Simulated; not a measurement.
Input and output of a single-point calculation on a 2-atom cell of HgS started from a crystallographic database (HSE06). The cell was relaxed with r2SCAN and then strained (isotropic +2.49 % on every length), with the atoms relaxed again with r2SCAN; k points keep the names of the unstrained zone.

The input:
```yaml
crystal:
  lattice:
    - [0.0, 3.0390202985, 3.0390202985]
    - [3.0390202985, 0.0, 3.0390202985]
    - [3.0390202985, 3.0390202985, 0.0]
  atoms:
    - { symbol: Hg, position: [0.0, 0.0, 0.0] }
    - { symbol: S, position: [0.25, 0.25, 0.25] }
kpoints:
  mp_grid: { grid: [6, 6, 6] }
  band_path:
    path:
      - [0.0, 0.0, 0.0]
      - [-0.5, -0.5, 0.0]
      - [-0.375, -0.375, 0.25]
      - [-0.375, 0.0, 0.375]
      - [0.0, 0.0, 0.5]
      - [-0.5, -0.25, 0.25]
    npoints: 1
hamiltonian:
  xc: hse06
scf:
  occupations: { method: fermi_dirac, width: 0.02 }
  n_extra_bands: 4
output:
  forces: true
  stress: true
  eigenvalues: true
```

Command: `dft run input.yaml --threads 4 --pin off --max-ram 5529MiB --backend cpu --events-out ev --progress --plain --runs-dir out`. It took 38 s on 4 threads of Intel(R) Xeon(R) Platinum 8375C CPU @ 2.90GHz (Ice Lake) (shared host); peak host memory 1.6 GiB.

Output, abridged:
```
Functional definition: HSE06
Crystal: 2 atoms, lattice volume = 56.135 Å³
Basis set: ecut = 420 eV, 1067 PW (Γ)
Bands: 17, of which v1, the nominal top of the filled ones, is band 13 counted from 1 (12 counted from 0)
Symmetry: 24 space group operations
Space group: F-43m (ITA 216)
k-points: 16 of 216 (time reversal used)
Exchange kernel: α = 0.2500, screened, ω = 0.2079 Å⁻¹, Wigner–Seitz truncation, v(0) = 1046.8350 eV·Å³, q-mesh 6×6×6
preconditioner: auto → none  [insulator: Δε(μ)=0.135 eV  σ=0.020 eV  ℏωp=21.0 eV]
hybrid outer 1: dexx = +1.324e-2 eV, tail = 3.18e-5 eV
hybrid outer 2: dexx = +3.318e-7 eV, tail = 3.54e-8 eV, Δε = 1.69e-3 eV
hybrid SCF converged: 2 outer / 9 inner (+7 warm-up)
Free energy (F): -14719.633335 eV
Internal energy: -14719.633323 eV  (E = F + TS)
E sigma→0 (E₀):  -14719.633329 eV
Entropy (-TS):   -0.000012 eV (-0.006 meV/atom)
Fermi energy:    6.134908 eV
--- Per-component energies (eV) ---
  E_band       = -584.745442
  E_kinetic    = 706.175231
  E_local      = -3596.314713
  E_nonlocal   = 104.421774
  E_hartree    = 1527.516436
  E_xc         = -251.897922
  E_vxc        = -275.419213
  E_exx        = -88.794408
  E_paw        = -10522.887186
  E_vpaw       = -401.054535
  E_ewald      = -2595.928024
  E_core_change = -1.925442
  E_smearing   = -0.000012
--- Stress (GPa, compression-positive) ---
       -3.829111       0.000000       0.000000
        0.000000      -3.829111       0.000000
        0.000000       0.000000      -3.829111
  P = ⅓ Tr σ = -3.8291 GPa (-38.291 kbar)
```

Levels at the listed points, from bands.tsv (eV from the Fermi energy, bands near the gap, counted from 0):
```tsv
# k_distance	band_8	band_9	band_10	band_11	band_12	band_13	band_14	band_15	band_16
# fermi_ev = 6.134905
# [0, 0, 0] at k_distance = 0.000000
# [-0.5, -0.5, 0] at k_distance = 1.033752
# [-0.375, -0.375, 0.25] at k_distance = 1.399238
# [-0.375, 0, 0.375] at k_distance = 2.032279
# [0, 0, 0.5] at k_distance = 2.665320
# [-0.5, -0.25, 0.25] at k_distance = 3.396293
# levels_relative_to = fermi_ev
0.000	-6.884	-6.884	-0.129	-0.129	-0.129	0.107	7.059	7.059	7.059
1.034	-6.773	-6.506	-4.822	-2.164	-2.164	3.927	4.333	9.301	10.951
1.399	-6.829	-6.343	-4.933	-2.674	-1.784	4.043	5.582	8.894	9.468
2.032	-6.829	-6.343	-4.933	-2.674	-1.784	4.043	5.582	8.894	9.468
2.665	-6.836	-6.545	-5.172	-0.977	-0.977	2.333	7.657	7.729	7.729
3.396	-6.911	-6.276	-4.958	-2.518	-2.266	4.484	6.172	7.585	8.793
```
In order the rows are Γ, X, U, K, L, W.

HSE06 gives a direct gap of 0.24 eV at Γ. Edges are sought over the mesh and the listed points. The mean pressure is -3.8 GPa (compression positive), so HSE06 would shrink the cell's volume. (The program warns that its thresholds are loose for a hybrid's stress.)

The values are computed, spin-unpolarised, and not measurements.

Spin-orbit coupling is left out; in compounds of Pb, Bi, Tl or Hg it can lower a gap by up to about 1 eV, split its edges or invert the bands.

The meshes of the hybrids are coarse, so their gaps aren't converged to the digits shown.
